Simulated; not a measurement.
Runs of the program on NbB2. The structure is hexagonal, space group P6/mmm (No. 191). Conventional cell: a = 3.086 Å, b = 3.086 Å, c = 3.306 Å, α = 90.00°, β = 90.00°, γ = 120.00°. Nb (site symmetry 6/mmm) has 12 B at 2.43 Å as nearest neighbours. B (site symmetry -6m2) is surrounded by 3 B at 1.78 Å.

| task | potentials or basis | k mesh | cutoff (eV) | smearing | basis error allowed | mesh quality | gap on the mesh (eV) | pressure (GPa) |
| --- | --- | --- | --- | --- | --- | --- | --- | --- |
| single point | all-electron LAPW, scalar-relativistic | 6 × 6 × 5 | 271 | fermi-dirac 0.03 eV | 0.002 eV/atom | coarse | none | 0.8 |
| phonons | all-electron LAPW, scalar-relativistic | 10 × 10 × 8 | 286 | fermi-dirac 0.05 eV | 0.002 eV/atom | not flagged | none | - |
| density of states | all-electron PAW datasets made for the crystal | 10 × 10 × 8 | 320 | fermi-dirac 0.05 eV | - | not flagged | none | 0.4 |
| elastic constants | all-electron LAPW, scalar-relativistic | 8 × 8 × 6 | 286 | fermi-dirac 0.05 eV | 0.002 eV/atom | coarse | none | (a) |

Alike in all rows: level PBEsol; no spin polarisation; cell as given.

Question: Estimate the missing entries.

Answer: (a) 0.7.

Caveats: some runs use coarse meshes; the k mesh is thin for a metal, which can move the energy by tens of meV per atom (some runs); a metal's response needs a denser mesh (some runs); the program warned that the printed levels may be off, so bands, gaps and densities of states are rough (some runs); elastic constants of metals need much finer meshes, so these are rough (some runs).

A k mesh can miss the band edges, and the runs leave out spin-orbit coupling on Nb.

A gap of «none» marks a metal or a gap under the smearing width.

The runs don't all hold the same shells in valence.

Timing: 4 timed runs behind this took 2.3 to 59 s of wall time each, on 2 threads of AMD EPYC 7R43 (Zen 3). Of these: PBEsol single point (3 atoms), 2.3 s; PBEsol phonon run, 58 s; PBEsol elastic-constant run (3 atoms), 59 s. Launch command: `dft run input.yaml --threads 2 --pin off --max-ram 8192MiB --backend cpu --events-out ev --progress --plain --runs-dir out`. Each time covers all that its run computed. The hosts were shared, and the program was a development build.
